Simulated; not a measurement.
Geometry optimisation: input, command and trajectory.

```yaml
crystal:
  lattice:
    - [5.2572265845, 0.0, -0.0054110464]
    - [0.0, 3.691898202, 0.0]
    - [-1.2157710057, 0.0, 9.477849869]
  atoms:
    - { symbol: Zr, position: [0.284192017, 0.75, 0.6472130365] }
    - { symbol: Zr, position: [0.715807983, 0.25, 0.3527869635] }
    - { symbol: S, position: [0.8749643039, 0.75, 0.1852734676] }
    - { symbol: S, position: [0.1250356961, 0.25, 0.8147265324] }
    - { symbol: S, position: [0.2380060983, 0.25, 0.4485018769] }
    - { symbol: S, position: [0.7619939017, 0.75, 0.5514981231] }
    - { symbol: S, position: [0.5220199432, 0.25, 0.8145256238] }
    - { symbol: S, position: [0.4779800568, 0.75, 0.1854743762] }
basis:
  ecutwfc: 500
kpoints:
  mp_grid: { grid: [6, 8, 4] }
hamiltonian:
  xc: r2scan
scf:
  occupations: { method: gaussian, width: 0.02 }
output:
  forces: true
  stress: true
  eigenvalues: true
relax:
  adjacent_minimum: "off"
  f_tol: 0.01
  max_steps: 30
  cell: { stress_tol: 0.1, fix: [volume] }
```

```bash
dft run input.yaml --threads 2 --pin off --max-ram 5120MiB --backend cpu --events-out ev --progress --plain --runs-dir out
```

Method: DFT r2SCAN, scalar-relativistic, plane waves, PAW.

The volume is held at 1.06 times that of the relaxed cell.

Of 5 frames 4 are shown, positions in Å and forces in eV/Å; the SCF threshold varies from step to step. Steps run on the plane waves of an earlier cell, with a Pulay correction in the pressure. The basis is chosen afresh for the last frame, the zero of the energies, and at times for earlier ones too; energy and pressure step there, also at an unchanged geometry. The mark taken_back stands on steps that the optimiser undid.

```xyz
8
Lattice="5.2572 0.0000 -0.0054 0.0000 3.6919 0.0000 -1.2158 0.0000 9.4779" Properties=species:S:1:pos:R:3:forces:R:3 pbc="T T T" step=1 free_energy_over_end_meV_per_atom=4.75 pressure_GPa=-2.98
Zr    0.7072    2.7689    6.1326    0.0017    0.0000    0.0278
Zr    3.3343    0.9230    3.3398   -0.0017    0.0000   -0.0278
S     4.3746    2.7689    1.7513   -0.3671    0.0000    0.2035
S    -0.3332    0.9230    7.7212    0.3671    0.0000   -0.2035
S     0.7060    0.9230    4.2495   -0.0007    0.0000    0.1781
S     3.3355    2.7689    5.2229    0.0007    0.0000   -0.1781
S     1.7541    0.9230    7.7171   -0.3669    0.0000   -0.1898
S     2.2874    2.7689    1.7553    0.3669    0.0000    0.1898
8
Lattice="5.2219 0.0000 -0.0072 0.0000 3.6709 0.0000 -1.2108 0.0000 9.5968" Properties=species:S:1:pos:R:3:forces:R:3 pbc="T T T" step=2 free_energy_over_end_meV_per_atom=12.29 pressure_GPa=1.58 taken_back
Zr    0.7021    2.7532    6.1072    0.0017    0.0000    0.2224
Zr    3.3090    0.9177    3.4824   -0.0017    0.0000   -0.2224
S     4.3436    2.7532    1.9572   -0.0698    0.0000   -0.3652
S    -0.3325    0.9177    7.6324    0.0698    0.0000    0.3652
S     0.6990    0.9177    4.2901    0.0050    0.0000   -0.0622
S     3.3122    2.7532    5.2995   -0.0050    0.0000    0.0622
S     1.7410    0.9177    7.6313   -0.0703    0.0000    0.3763
S     2.2701    2.7532    1.9584    0.0703    0.0000   -0.3763
8
Lattice="5.2230 0.0000 -0.0075 0.0000 3.6663 0.0000 -1.2115 0.0000 9.6071" Properties=species:S:1:pos:R:3:forces:R:3 pbc="T T T" step=3 free_energy_over_end_meV_per_atom=0.11 pressure_GPa=-0.82
Zr    0.7015    2.7497    6.1854    0.0013    0.0000   -0.0226
Zr    3.3100    0.9166    3.4141   -0.0013    0.0000    0.0226
S     4.3407    2.7497    1.8433    0.0248    0.0000    0.0087
S    -0.3293    0.9166    7.7562   -0.0248    0.0000   -0.0087
S     0.6994    0.9166    4.3243    0.0005    0.0000   -0.0379
S     3.3120    2.7497    5.2752   -0.0005    0.0000    0.0379
S     1.7370    0.9166    7.7545    0.0253    0.0000    0.0056
S     2.2744    2.7497    1.8450   -0.0253    0.0000   -0.0056
8
Lattice="5.2187 0.0000 -0.0089 0.0000 3.6590 0.0000 -1.2130 0.0000 9.6345" Properties=species:S:1:pos:R:3:forces:R:3 pbc="T T T" step=5 free_energy_over_end_meV_per_atom=0.00 pressure_GPa=-0.66
Zr    0.6999    2.7443    6.1954    0.0022    0.0000    0.0075
Zr    3.3057    0.9148    3.4302   -0.0022    0.0000   -0.0075
S     4.3376    2.7443    1.8584   -0.0014    0.0000    0.0025
S    -0.3320    0.9148    7.7672    0.0014    0.0000   -0.0025
S     0.6976    0.9148    4.3316   -0.0002    0.0000   -0.0003
S     3.3080    2.7443    5.2940    0.0002    0.0000    0.0003
S     1.7357    0.9148    7.7673   -0.0014    0.0000    0.0083
S     2.2699    2.7443    1.8584    0.0014    0.0000   -0.0083
```

The run took 2.2 min on 2 threads of Arm Neoverse V2, on a shared host, peak memory 1 GiB.

The cell holds layers, and r2SCAN describes their binding at middle range but leaves out its long-range dispersion part.